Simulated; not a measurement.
**FeNi: how the axes shrink under pressure**

FeNi, P4/mmm, a = 2.514 Å, c = 3.580 Å. The structure is a Materials Project entry; whether it is the stable form wasn't checked. The program: PBE, PAW, 420 eV, Γ-centred 16×16×12 mesh on 2 atoms, Gaussian smearing 0.10 eV; collinear spin, largest moment 2.7 μB. Cell and atoms are relaxed at each pressure, and no other structure is tried, so the rows at high pressure may lie past a change of phase. y = 100 ln(c/c0) with c0 = 3.5801 Å, so nearly a change in per cent. The pressures are the targets, met within 0.05 GPa.

```tsv
P (GPa)	y	100 ln(a/a0)
-1.0	?	?
0.0	0.00	0.00
1.0	-0.15	-0.19
4.0	-0.63	-0.70
12.0	-1.49	-2.13
25.0	-2.81	-3.97
```

**Question.** Fit y = c1 P + c2 P² to the other rows, give the linear compressibility along c, and predict the missing y.

**Answer.** Least squares on the rows shown. y = −0.1424 P + 0.001214 P². The linear compressibility along c is −c1/100 = 1.42 per TPa, against 1.91 along a from the same fit to the last column (its missing entry is 0.19): the crystal is softer along a at low pressure. The runs next to zero pressure give 1.57 and 1.86, so a parabola over the whole range misstates the start. With a term in P³ added, the coefficient of P becomes -0.1777, 25 % more, which shows how far this figure hangs on the form. At P = -1.0 the fit asked for gives 0.14. The run gave 0.16, so the fit is 0.02 too low, within the rms miss on the fitted rows (0.05).

Only parallel moments were tried here.

Cost: 6 of the runs behind this (inputs of 2 atoms) took 92 s to 2.9 min of wall time each (median 2.3 min), on one thread (processor not recorded). Among them: PBE cell relaxation, 2.9 min. The program was a development build.
